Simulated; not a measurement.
MnRh: single point with PBEsol

MnRh:

```xyz
2
Lattice="3.0440 0.0000 0.0000 0.0000 3.0440 0.0000 0.0000 0.0000 3.0440" Properties=species:S:1:pos:R:3 pbc="T T T"
Rh    1.5220    1.5220    1.5220
Mn    0.0000    0.0000    0.0000
```

| Property | Result |
| --- | --- |
| Program | unnamed code |
| Task | single point |
| Functional | PBEsol |
| Potentials or basis | built-in PAW |
| Cutoff | 420 eV (not typed: the program's choice for these potentials) |
| k mesh | 6 × 6 × 6 |
| Occupations | fermi-dirac, width 0.05 eV |
| Spin | non-collinear spin, random start |
| Starting moments | [[0.013, -0.037, -0.031], [1.7, 0.673, -0.069]] μB |

```json
{
 "Pressure": "-10.2 GPa",
 "Band gap on the k mesh": "none (metal or under the smearing width)",
 "Net moment": "4.14 μB per cell",
 "Absolute moment": "4.20 μB per cell"
}
```

Levels at points of the mesh, in eV from the Fermi level:
```
              k point  band 29  band 30  band 31  band 32  band 33  band 34  band 35  band 36
   (0.00, 0.00, 0.00)    -1.10    -1.10     0.25     0.25     0.25     1.61     1.61     2.60
  (0.00, 0.00, -0.50)    -1.91    -1.50    -1.05    -0.75    -0.20    -0.03     0.85     0.85
 (0.00, -0.50, -0.50)     0.33     0.43     0.43     0.54     0.54     0.85     0.85     0.89
(-0.50, -0.50, -0.50)    -0.80    -0.80    -0.32    -0.32     0.40     0.40     2.62     2.62
```

Moments on the atoms (μB; x, y, z):
```
Rh   0.56  0.22 -0.03
Mn   3.03  1.18 -0.14
```

It took 8.9 s on 2 threads of Arm Neoverse V2 (shared host), peak memory 0.32 GiB.

Caveat: the PAW data sets come from PBE, with cores solved anew for the run's functional, which leaves a small shift of forces and pressure; the starting moments weren't kept.
